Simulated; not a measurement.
# LaCoAsO (P4/nmm): seeking the equilibrium cell, part 4 of 4

Aim: the volume at which the pressure of LaCoAsO (P4/nmm) vanishes.

DFT PBE+U (U_eff = 3.3 eV on Co 3d), scalar-relativistic, plane waves, PAW.

### 7 Next volume, run 6

File input.yaml:

```yaml
crystal:
  lattice:
    - [4.1299826681, 0.0, 0.0]
    - [0.0, 4.1299826681, 0.0]
    - [0.0, 0.0, 8.2197964039]
  atoms:
    - { symbol: La, position: [0.0, 0.5, 0.8531908271] }
    - { symbol: La, position: [0.5, 0.0, 0.1468091729] }
    - { symbol: Co, position: [0.0, 0.0, 0.5], spin: 0.86 }
    - { symbol: Co, position: [0.5, 0.5, 0.5], spin: 0.86 }
    - { symbol: As, position: [0.0, 0.5, 0.3686714886] }
    - { symbol: As, position: [0.5, 0.0, 0.6313285114] }
    - { symbol: O, position: [0.0, 0.0, 0.0] }
    - { symbol: O, position: [0.5, 0.5, 0.0] }
basis:
  ecutwfc: 420
  ecutrho_ratio: 4
kpoints:
  mp_grid: { grid: [6, 6, 4] }
hamiltonian:
  xc: pbe
  hubbard:
    sites:
      - { species: Co, l: d, u_eff: 3.3, starting_ns: start.occupation_matrices }
    ns_hold: { iters: 6 }
scf:
  occupations: { method: gaussian, width: 0.05 }
  lower_state_search: "off"
output:
  forces: true
  stress: true
  eigenvalues: true
  populations: true
magnetization:
  spin_polarized: true
relax:
  f_tol: 0.01
  max_steps: 40
  cell: { stress_tol: 0.1, fix: [volume] }
```

start.occupation_matrices holds the open shells' occupation matrices from the neighbouring geometry.

On the command line:

```sh
dft run input.yaml --threads 8 --pin off --max-ram 22528MiB --backend cpu --events-out ev --progress --plain --runs-dir out
```

Standard output:

```text
Warning: RAYON_NUM_THREADS=8 ignored (pool sized by the plan → 8); use --threads N
La: projections on atomic orbitals take those of the free atom [Kr 4d10] 4f0 5s2 5p6 5d1 6s2, of charge +0.00 (hamiltonian.pseudopotentials.projection_atoms); the dataset's partial waves leave at most 1.9e-5 of an orbital's norm unspanned inside its sphere
Co: projections on atomic orbitals take those of the free atom [Ne] 3s2 3p6 3d7 4s2, of charge +0.00 (hamiltonian.pseudopotentials.projection_atoms); the dataset's partial waves leave at most 1.4e-6 of an orbital's norm unspanned inside its sphere
As: projections on atomic orbitals take those of the free atom [Ar] 3d10 4s2 4p3, of charge +0.00 (hamiltonian.pseudopotentials.projection_atoms); the dataset's partial waves leave at most 1.7e-6 of an orbital's norm unspanned inside its sphere
O: projections on atomic orbitals take those of the free atom [He] 2s2 2p4, of charge +0.00 (hamiltonian.pseudopotentials.projection_atoms); the dataset's partial waves leave at most 1.9e-8 of an orbital's norm unspanned inside its sphere
hamiltonian.hubbard.sites[].starting_ns: atoms 2, 3 take their starting occupation matrices from start.occupation_matrices, whose run converged (SHA-256 )
Engine: dft, aarch64-unknown-linux-gnu
Pseudopotentials: kind: paw
Pseudopotential: La, paw, valence charge 11, recommended cutoff 420 eV (normal), La.paw
Pseudopotential: Co, paw, valence charge 17, recommended cutoff 420 eV (normal), Co.paw
Pseudopotential: As, paw, valence charge 15, recommended cutoff 420 eV (normal), As.paw
Pseudopotential: O, paw, valence charge 6, recommended cutoff 420 eV (normal), O.paw
Functional definition: PBE
  parameter kappa = 0.804
  parameter beta = 0.06672455060314922
  exchange = pbe_x(kappa = kappa, mu = beta*pi^2/3)
  correlation = pbe_c(beta = beta)
Crystal: 8 atoms, lattice volume = 140.203 Å³
Basis set: ecut = 420 eV, 2747 PW (Γ), exchange–correlation on 60×60×120 points (8 copies of the dense FFT grid, shifted against one another)
Bands: 60, of which v1, the nominal top of the filled ones, is band 49 counted from 1 (48 counted from 0)
Symmetry: 16 space group operations
Space group: P4/nmm (ITA 129), of the structure as read, at distance tolerance 5.2e-5 Å
Magnetic group: BNS 129.411 (UNI 1071), of the structure as read, at distance tolerance 5.2e-5 Å
k-points: 30 of 144
Non-local potential: La, projectors of the file, l = 0: 3, l = 1: 2, l = 2: 2, l = 3: 3
Non-local potential: Co, projectors of the file, l = 0: 3, l = 1: 2, l = 2: 3, l = 3: 1
Non-local potential: As, projectors of the file, l = 0: 2, l = 1: 2, l = 2: 3, l = 3: 1
Non-local potential: O, projectors of the file, l = 0: 2, l = 1: 2, l = 2: 1
PAW form: soft (Blöchl's): semilocal exchange-correlation on the pseudo side does not see the compensation charge
PAW one-centre angular grid: La, 590 points (default); XC on 64 Gauss nodes
PAW one-centre angular grid: Co, 590 points (default); XC on 64 Gauss nodes
PAW one-centre angular grid: As, 590 points (default); XC on 64 Gauss nodes
PAW one-centre angular grid: O, 110 points (default); XC on 64 Gauss nodes
Initial density: superposition of atomic densities (chi_scale 0.1, normalization cell, long waves kept (reshape's long-wave potential 0.49 eV rms))
Starting moments: Σ|m| = 1.72 μB on 2 of 8 sites
Initial wavefunctions: pseudopotential atomic-orbital guess
Functional: x = pbe(κ = 0.804, μ = 0.2195149727645171), c = pbe(β = 0.06672455060314922)
SCF iter   1: F=—  HF=-33609.694471 eV  |F-HF|=—  |Δ(HF+E_count)|=         —  Δρ=1.19e-1 (↑7.34e-2 ↓1.19e-1)  dr2=7.14e1  dr2_m=8.62e-1  M=0.678 μB ∫|m|=0.717 μB  β_m=0.30  ethr=3.10e-3  ⟨swp⟩=6.0  Hψ=13967  notcnv=0
preconditioner: auto → Kerker (q_TF=auto, 2.570 Å⁻¹)  [metal: Δε(μ)=0.005 eV  Ē_g=9.298 eV  σ=0.050 eV  W_gap=0.06  n_scr=38 (ndim 8)  ℏωp=23.9 eV  f_vac=0.000  D(μ)=5.12/eV (n_scr^D=38)]
spin=Collinear: Kerker preconditioning applied to the charge; magnetization (m = ρ↑ − ρ↓) channel mixes plain (no charge-response kernel on spin).
SCF iter   2: F=—  HF=-33606.594973 eV  |F-HF|=—  |Δ(HF+E_count)|=    3.10e0  Δρ=6.45e-2 (↑4.51e-2 ↓6.45e-2)  dr2=8.24e0  dr2_m=3.18e-1  M=1.404 μB ∫|m|=1.631 μB  β_m=1.00  ethr=3.10e-3  ⟨swp⟩=3.7  Hψ=8469  notcnv=0  defer=287
SCF iter   3: F=—  HF=-33605.476973 eV  |F-HF|=—  |Δ(HF+E_count)|=    1.12e0  Δρ=1.72e-2 (↑1.60e-2 ↓1.72e-2)  dr2=4.16e0  dr2_m=1.74e-3  M=1.389 μB ∫|m|=1.635 μB  β_m=1.00  ethr=3.10e-3  ⟨swp⟩=3.1  Hψ=7554  notcnv=0  defer=297
SCF iter   4: F=—  HF=-33605.032220 eV  |F-HF|=—  |Δ(HF+E_count)|=   4.45e-1  Δρ=8.40e-3 (↑8.40e-3 ↓7.60e-3)  dr2=2.07e0  dr2_m=1.10e-3  M=1.389 μB ∫|m|=1.659 μB  β_m=1.00  ethr=3.10e-3  ⟨swp⟩=2.5  Hψ=4262  notcnv=0  defer=340
SCF iter   5: F=—  HF=-33604.871416 eV  |F-HF|=—  |Δ(HF+E_count)|=   1.61e-1  Δρ=9.23e-3 (↑7.52e-3 ↓9.23e-3)  dr2=5.88e-1  dr2_m=5.52e-3  M=1.439 μB ∫|m|=1.719 μB  β_m=1.00  ethr=2.12e-3  ⟨swp⟩=3.1  Hψ=5052  notcnv=0  defer=340
SCF iter   6: F=—  HF=-33604.790239 eV  |F-HF|=—  |Δ(HF+E_count)|=   8.12e-2  Δρ=1.03e-2 (↑8.63e-3 ↓1.03e-2)  dr2=4.56e-1  dr2_m=1.19e-3  M=1.393 μB ∫|m|=1.711 μB  β_m=0.30  ethr=6.00e-4  ⟨swp⟩=3.5  Hψ=7478  notcnv=0  defer=327
SCF iter   7: F=—  HF=-33604.756463 eV  |F-HF|=—  |Δ(HF+E_count)|=   3.38e-2  Δρ=4.48e-3 (↑4.16e-3 ↓4.48e-3)  dr2=7.96e-2  dr2_m=5.32e-4  M=1.419 μB ∫|m|=1.736 μB  β_m=1.00  ethr=4.66e-4  ⟨swp⟩=2.9  Hψ=4287  notcnv=0  defer=327
Mixer restart at iter 7: flushing history
SCF iter   8: F=—  HF=-33604.771056 eV  |F-HF|=—  |Δ(HF+E_count)|=         —  Δρ=3.96e-3 (↑3.96e-3 ↓3.88e-3)  dr2=1.03e-1  dr2_m=9.83e-5  M=1.421 μB ∫|m|=1.734 μB  β_m=1.00  ethr=8.13e-5  ⟨swp⟩=2.9  Hψ=7144  notcnv=0  defer=329
SCF iter   9: F=—  HF=-33604.765507 eV  |F-HF|=—  |Δ(HF+E_count)|=   5.55e-3  Δρ=2.03e-3 (↑1.56e-3 ↓2.03e-3)  dr2=1.86e-2  dr2_m=3.14e-4  M=1.431 μB ∫|m|=1.749 μB  β_m=1.00  ethr=8.13e-5  ⟨swp⟩=2.3  Hψ=4352  notcnv=0  defer=327
SCF iter  10: F=—  HF=-33604.764718 eV  |F-HF|=—  |Δ(HF+E_count)|=   7.89e-4  Δρ=9.30e-4 (↑9.30e-4 ↓8.53e-4)  dr2=1.60e-2  dr2_m=6.33e-6  M=1.429 μB ∫|m|=1.751 μB  β_m=1.00  ethr=1.90e-5  ⟨swp⟩=2.0  Hψ=4375  notcnv=0  defer=327
SCF iter  11: F=—  HF=-33604.764287 eV  |F-HF|=—  |Δ(HF+E_count)|=   4.31e-4  Δρ=7.67e-4 (↑5.48e-4 ↓7.67e-4)  dr2=5.93e-3  dr2_m=3.75e-5  M=1.430 μB ∫|m|=1.758 μB  β_m=1.00  ethr=1.63e-5  ⟨swp⟩=2.1  Hψ=4408  notcnv=0  defer=327
SCF iter  12: F=—  HF=-33604.764422 eV  |F-HF|=—  |Δ(HF+E_count)|=   1.35e-4  Δρ=7.63e-4 (↑5.85e-4 ↓7.63e-4)  dr2=2.11e-3  dr2_m=1.90e-5  M=1.431 μB ∫|m|=1.764 μB  β_m=1.00  ethr=6.05e-6  ⟨swp⟩=2.0  Hψ=6046  notcnv=0  defer=329
SCF iter  13: F=—  HF=-33604.763698 eV  |F-HF|=—  |Δ(HF+E_count)|=   7.25e-4  Δρ=3.17e-4 (↑3.17e-4 ↓2.57e-4)  dr2=2.32e-4  dr2_m=3.68e-6  M=1.431 μB ∫|m|=1.765 μB  β_m=0.30  ethr=2.15e-6  ⟨swp⟩=2.2  Hψ=5143  notcnv=0  defer=328
Mixer restart at iter 13: flushing history
spin-set hold released at iteration 13 (site moments contracting): the magnetisation degrees of freedom join the quasi-Newton model from the next iteration; the mixer history was flushed
SCF iter  14: F=—  HF=-33604.763974 eV  |F-HF|=—  |Δ(HF+E_count)|=   2.76e-4  Δρ=2.54e-4 (↑2.54e-4 ↓1.86e-4)  dr2=1.73e-4  dr2_m=6.72e-6  M=1.431 μB ∫|m|=1.767 μB  β_m=0.65  ethr=2.36e-7  ⟨swp⟩=2.0  Hψ=5228  notcnv=0  defer=328
SCF iter  15: F=—  HF=-33604.764373 eV  |F-HF|=—  |Δ(HF+E_count)|=   4.00e-4  Δρ=2.60e-4 (↑2.60e-4 ↓1.40e-4)  dr2=3.06e-4  dr2_m=6.41e-6  M=1.432 μB ∫|m|=1.772 μB  β_m=0.82  ethr=1.76e-7  ⟨swp⟩=2.0  Hψ=6276  notcnv=0  defer=328
SCF iter  16: F=—  HF=-33604.764379 eV  |F-HF|=—  |Δ(HF+E_count)|=   5.35e-6  Δρ=3.33e-4 (↑2.18e-4 ↓3.33e-4)  dr2=2.58e-4  dr2_m=4.78e-6  M=1.433 μB ∫|m|=1.774 μB  β_m=0.64  ethr=1.76e-7  ⟨swp⟩=2.0  Hψ=6277  notcnv=0  defer=328
SCF iter  17: F=—  HF=-33604.764353 eV  |F-HF|=—  |Δ(HF+E_count)|=   2.58e-5  Δρ=4.75e-5 (↑3.50e-5 ↓4.75e-5)  dr2=2.95e-5  dr2_m=1.22e-6  M=1.432 μB ∫|m|=1.774 μB  β_m=0.80  ethr=1.76e-7  ⟨swp⟩=2.0  Hψ=4242  notcnv=0  defer=328
SCF iter  18: F=—  HF=-33604.764348 eV  |F-HF|=—  |Δ(HF+E_count)|=   5.12e-6  Δρ=6.80e-5 (↑4.67e-5 ↓6.80e-5)  dr2=2.32e-5  dr2_m=2.24e-7  M=1.432 μB ∫|m|=1.775 μB  β_m=0.77  ethr=3.01e-8  ⟨swp⟩=2.3  Hψ=5812  notcnv=0  defer=329
SCF iter  19: F=—  HF=-33604.764343 eV  |F-HF|=—  |Δ(HF+E_count)|=   4.22e-6  Δρ=4.25e-5 (↑3.16e-5 ↓4.25e-5)  dr2=9.10e-6  dr2_m=4.58e-8  M=1.432 μB ∫|m|=1.775 μB  β_m=0.89  ethr=2.37e-8  ⟨swp⟩=2.0  Hψ=4797  notcnv=0  defer=329
SCF iter  20: F=—  HF=-33604.764343 eV  |F-HF|=—  |Δ(HF+E_count)|=   2.87e-8  Δρ=4.16e-5 (↑3.01e-5 ↓4.16e-5)  dr2=7.40e-6  dr2_m=4.87e-8  M=1.432 μB ∫|m|=1.775 μB  β_m=0.86  ethr=9.29e-9  ⟨swp⟩=1.1  Hψ=3277  notcnv=0  defer=329
SCF iter  21: F=—  HF=-33604.764343 eV  |F-HF|=—  |Δ(HF+E_count)|=   6.12e-7  Δρ=1.39e-5 (↑8.01e-6 ↓1.39e-5)  dr2=6.78e-7  dr2_m=1.26e-8  M=1.432 μB ∫|m|=1.775 μB  β_m=0.77  ethr=7.56e-9  ⟨swp⟩=2.1  Hψ=3913  notcnv=0  defer=329
iter 22 did not close the SCF: its close was put off until two iterations running show no level that it waits for move by more than its bar (scf_convergence_deferred on its scf_iter line)
SCF iter  22: F=-33604.764343 eV  HF=-33604.764343 eV  |F-HF|=3.87e-8  |Δ(HF+E_count)|=   8.63e-8  Δρ=4.30e-6 (↑4.30e-6 ↓3.78e-6)  dr2=6.34e-8  dr2_m=2.77e-10  M=1.432 μB ∫|m|=1.775 μB  β_m=0.89  ethr=1.02e-10  ⟨swp⟩=13.2  Hψ=21226  notcnv=0
iter 23 did not close the SCF: its close was put off until two iterations running show no level that it waits for move by more than its bar (scf_convergence_deferred on its scf_iter line)
SCF iter  23: F=-33604.764343 eV  HF=-33604.764343 eV  |F-HF|=1.15e-9  |Δ(HF+E_count)|=  1.46e-10  Δρ=7.36e-7 (↑7.36e-7 ↓6.58e-7)  dr2=2.35e-9  dr2_m=1.44e-11  M=1.432 μB ∫|m|=1.775 μB  β_m=0.94  ethr=6.47e-11  ⟨swp⟩=2.6  Hψ=10289  notcnv=0
SCF iter  24: F=-33604.764343 eV  HF=-33604.764343 eV  |F-HF|=1.53e-10  |Δ(HF+E_count)|=  1.09e-10  Δρ=2.53e-7 (↑2.33e-7 ↓2.53e-7)  dr2=3.55e-10  dr2_m=1.40e-12  M=1.432 μB ∫|m|=1.775 μB  ethr=2.40e-12  ⟨swp⟩=1.3  Hψ=7698  notcnv=0
SCF 1 converged in 24 iterations: F = -33604.764343 eV  dr2 = 3.55e-10
relax step   1: F+E_penalty+E_count = -33604.76434264 eV  Δ(F+E_penalty+E_count) = +0.000e0 eV  max|allowed force component| = 4.060e-2 eV/Å  Δτ_max = 0.0000 Å  P = -0.148 GPa  Ω = 140.203 Å³  fix = [volume]  reactions: volume -0.148 GPa  (24 SCF iters, dr2 threshold 1.00e-7 eV, accepted)
[... 21 lines left out ...]
relax step   2: F+E_penalty+E_count = -33604.76397619 eV  Δ(F+E_penalty+E_count) = +3.665e-4 eV  max|allowed force component| = 1.044e-1 eV/Å  Δτ_max = 0.0080 Å  P = +0.113 GPa  Ω = 140.203 Å³  energy of the carried Pulay correction = +6.748e-15 eV  fix = [volume]  (12 SCF iters, dr2 threshold 1.03e-7 eV, rejected (line search))
[... 18 lines left out ...]
relax step   3: F+E_penalty+E_count = -33604.76459944 eV  Δ(F+E_penalty+E_count) = -2.568e-4 eV  max|allowed force component| = 5.403e-3 eV/Å  Δτ_max = 0.0029 Å  P = -0.020 GPa  Ω = 140.203 Å³  energy of the carried Pulay correction = +1.060e-14 eV  fix = [volume]  reactions: volume -0.020 GPa  (13 SCF iters, accepted)
[... 13 lines left out ...]
relax step   4: F+E_penalty+E_count = -33604.76458182 eV  Δ(F+E_penalty+E_count) = +1.762e-5 eV  max|allowed force component| = 5.404e-3 eV/Å  Δτ_max = 0.0000 Å  P = -0.020 GPa  Ω = 140.203 Å³  fix = [volume]  reactions: volume -0.020 GPa  stress off target by 3.15e-3 GPa on what of the cell is left free  SCF on the basis re-selected at this cell (its energy is not comparable with the rows above)  (7 SCF iters)
basis re-selected at this cell: Δ(F+E_penalty+E_count) = +1.762e-5 eV, ΔP = +0.000 GPa vs the last step (what re-selecting the basis moved, of the pressure what is left beyond the Pulay correction that the steps carried, after the strain that the cell walked since its last selection, with what the two solves' SCF thresholds leave and, on support functions, any second-order correction that the steps lacked; it is no measure of the basis error at this ecutwfc). This SCF's stress stands 3.15e-3 GPa from its target on what of the cell is left free (relax.cell.stress_tol is 1.00e-1 GPa) and its largest allowed force component is 5.40e-3 eV/Å (relax.f_tol is 1.00e-2 eV/Å): within both
SCF converged after 7 iterations
Stability not checked: this state was not tested for a lower state beside it, because at the end of the SCF the Hubbard occupations were still held fixed (held_rows; see scf.lower_state_search)
Magnetization: 1.4311 μB (49.7156 up, 48.2844 down)
Absolute magnetization: 1.7732 μB (∫|ρ↑−ρ↓|, with the PAW one-centre terms)
Spin contamination: 0.1042 ħ² per cell (⟨S²⟩ above its minimum at these occupations)
Per-site moments (μB) at R_I (Å): [(-0.001300616094673664, 0.9860446010158757), (-0.0013006160946737238, 0.9860446010158758), (0.7836806560653976, 0.9604629563278155), (0.7836806560653977, 0.9604629563278155), (-0.018742939487906934, 0.9604629563278158), (-0.018742939487906934, 0.9604629563278155), (-0.002455441802408706, 0.9860446010158757), (-0.002455441802408864, 0.9860446010158757)]
Free energy (F): -33604.764582 eV
Harris-Foulkes:  -33604.764582 eV  (|F-HF|=0.00e0)
Internal energy: -33604.763555 eV  (E = F + TS)
E sigma→0 (E₀):  -33604.764068 eV
Entropy (-TS):   -0.001027 eV (-0.128 meV/atom)
Fermi energy:    12.506832 eV
--- Per-component energies (eV) ---
  E_band       = -1081.460170
  E_kinetic    = 1855.360609
  E_local      = -15332.219326  (includes V_loc(G=0)·N_el)
  E_nonlocal   = -125.284389
  E_hartree    = 7165.685464
  E_xc         = -904.273602
  E_vxc        = -1054.546791  (∫ρ·V_xc dr)
  E_hubbard    = 4.354415  (on-site DFT+U / exact-exchange correction)
  E_vhub       = -17.880304  (the Hubbard potential's part of the band-sum identity)
  E_paw        = -17865.151724  (= ΣΔE_a)
  E_vpaw       = -738.265976  (= ΣTr[D̂ρ^β])
  E_aug_tail   = 0.005069  (compensation charges beyond the density's cutoff)
  E_ewald      = -8403.240071
  E_smearing   = -0.001027  (= −TS)
  E_closure    = -0.000000  (closes the sum)
  Σ components = -33604.764582   (vs F -33604.764582, Δ=0.00e0)
  E_U(N_0), held occupations = 4.354418863 eV
--- Specified on-site occupations, and those of the state reported ---
  electrons in the specified blocks: 16.1158 specified, 16.1146 found
  site 2 (l=d) ↓: largest change of an orbital's occupation 0.0010; electrons 3.6409 specified, 3.6401 found; spectral distance 0.0011
  site 3 (l=d) ↓: largest change of an orbital's occupation 0.0010; electrons 3.6409 specified, 3.6401 found; spectral distance 0.0011
  site 2 (l=d) ↑: largest change of an orbital's occupation 0.0003; electrons 4.4169 specified, 4.4172 found; spectral distance 0.0004
  site 3 (l=d) ↑: largest change of an orbital's occupation 0.0003; electrons 4.4169 specified, 4.4172 found; spectral distance 0.0004
--- Forces (eV/Å), atoms counted from 1 ---
  atom   1  La     0.00000000     0.00000000    -0.00144384
  atom   2  La    -0.00000000     0.00000000     0.00144384
  atom   3  Co     0.00000000     0.00000000     0.00000000
  atom   4  Co    -0.00000000     0.00000000     0.00000000
  atom   5  As    -0.00000000     0.00000000     0.00540411
  atom   6  As     0.00000000     0.00000000    -0.00540411
  atom   7  O     -0.00000000     0.00000000    -0.00000000
  atom   8  O      0.00000000     0.00000000     0.00000000
  max |Σ_I F_I| component: 1.95e-16 eV/Å
--- Stress (GPa, compression-positive) ---
       -0.021077       0.000000       0.000000
        0.000000      -0.021077      -0.000000
        0.000000      -0.000000      -0.016350
  P = ⅓ Tr σ = -0.0195 GPa (-0.195 kbar)
--- Band table (eV; the first three rows and the last of 60) ---
  k-point 0 ↑: bands = ["-81.6610", "-81.6562", "-45.3487", "-45.3487", "-45.3193", "-45.3193", "-44.3104", "-44.3042", "-22.8753", "-22.8753", "-22.8731", "-22.8731", "-22.8703", "-22.8686", "-22.8684", "-22.8677", "-22.8543", "-22.8507", "-19.5827", "-19.3794", "-6.6070", "-5.4262", "-3.4722", "-3.4722", "-3.0690", "-3.0011", "-3.0011", "-1.9587", "0.5089", "1.8805", "7.4939", "8.0737", "8.2634", "8.2682", "8.2682", "8.3433", "8.7138", "8.7138", "8.8934", "9.4420", "9.4420", "9.6556", "9.6556", "10.3897", "10.7246", "10.9619", "11.5203", "11.5203", "11.7349", "14.2998", "14.3348", "14.6850", "14.6850", "14.7392", "15.0942", "15.1674", "15.3442", "15.3442", "15.3769", "15.3769"]
[... 3 lines left out ...]
Occupation matrices written to <dir>
--- Relaxed structure (3 steps of the walk, 2 accepted, 1 SCFs on fresh bases) ---
  F+E_penalty+E_count = -33604.76458182 eV   max|allowed force component| = 5.404e-3 eV/Å   (the final SCF, on the basis selected at the relaxed cell)
  cell:  # Å, volume = 140.2031 Å³
    - [4.1281217489725925, 1.913871997300344e-35, 0.0]
    - [1.913871997300344e-35, 4.1281217489725925, 0.0]
    - [0.0, 0.0, 8.227208890746688]
  atoms:
    - { symbol: La, position: [1.630329273175301e-35, 0.5, 0.8534494042398466] }
    - { symbol: La, position: [0.5, -3.643193906536986e-37, 0.14655059576015356] }
    - { symbol: Co, position: [-1.1840380196245201e-36, -1.8215969532684926e-36, 0.5000000000000001] }
    - { symbol: Co, position: [0.5, 0.5, 0.5000000000000001] }
    - { symbol: As, position: [-1.7214091208387254e-35, 0.5, 0.36902818794411507] }
    - { symbol: As, position: [0.5, -1.821596953268493e-36, 0.630971812055885] }
    - { symbol: O, position: [6.10234979344945e-36, 1.0929581719610954e-36, 0.0] }
    - { symbol: O, position: [0.5, 0.5, 0.0] }
--- Löwdin populations: 8 sites ---
  site symbol       q [e]    m [muB]
     0     La     10.2932    -0.0083
     1     La     10.2932    -0.0083
     2     Co     16.6188     0.7811
     3     Co     16.6188     0.7811
     4     As     15.3377    -0.0273
     5     As     15.3377    -0.0273
     6      O      6.5037    -0.0026
     7      O      6.5037    -0.0026
  spilling = 0.005031 (of n_electrons = 98.000000)
```

Run time: 37 s. Hardware: 8 threads of Arm Neoverse V1, shared host; peak memory 1.2 GiB.

How the relaxation went:

```csv
step,energy from step 1 (meV/atom),largest force component (eV/Å),pressure (GPa),volume (Å³/atom)
1,0.0,0.041,-0.15,17.525
2,0.0,0.104,0.11,17.525
3,0.0,0.005,-0.02,17.525
4,0.0,0.005,-0.02,17.525
```

Step 1 is the start. Step 2 was tried and not accepted. Step 4 repeats the geometry before it on a plane-wave basis chosen anew for the final cell, which leaves the energy as it was. The run keeps the 16 symmetry operations that it found, so it can't reach a distortion that breaks them.

Result: volume 17.525 Å³/atom, pressure -0.02 GPa, metallic, moments in the atoms' spheres Co 0.78 μB.

### 8 The runs together

```
run  functional  volume (Å³/atom)  pressure (GPa)  energy from the first of its functional (meV/atom)  k mesh
  1         PBE            17.359            1.10                                                 0.0   4×4×2
  2         PBE            17.359            1.10                                                -5.9   6×6×4
  3         PBE            17.359            0.84                                                -6.3   6×6×4
  4         PBE            17.456            0.32                                                -6.6   6×6×4
  5         PBE            17.456            0.32                                                -6.6   6×6×4
  6         PBE            17.525           -0.02                                                -6.7   6×6×4
```

### 9 What came out

What follows sums up all 4 parts. Changes of volume or cell count from the first structure of part 1.

```
              quantity                                                                      value
                volume                                                             17.525 Å³/atom
              pressure                                                                  -0.02 GPa
     conventional cell  a = 4.128 Å, b = 4.128 Å, c = 8.227 Å, α = 90.00°, β = 90.00°, γ = 90.00°
       gap on the mesh                                                               none (metal)
moments in the spheres                                                                 Co 0.78 μB
```

What this shows: The volume went from 17.36 to 17.53 Å³/atom (+1.0 %), where 0.02 GPa is left. Only the order of the starting moments is followed; others weren't tried in this session. With a Hubbard U or exact exchange the result depends on the state in which the open shell ends, and a lower one can't be excluded.
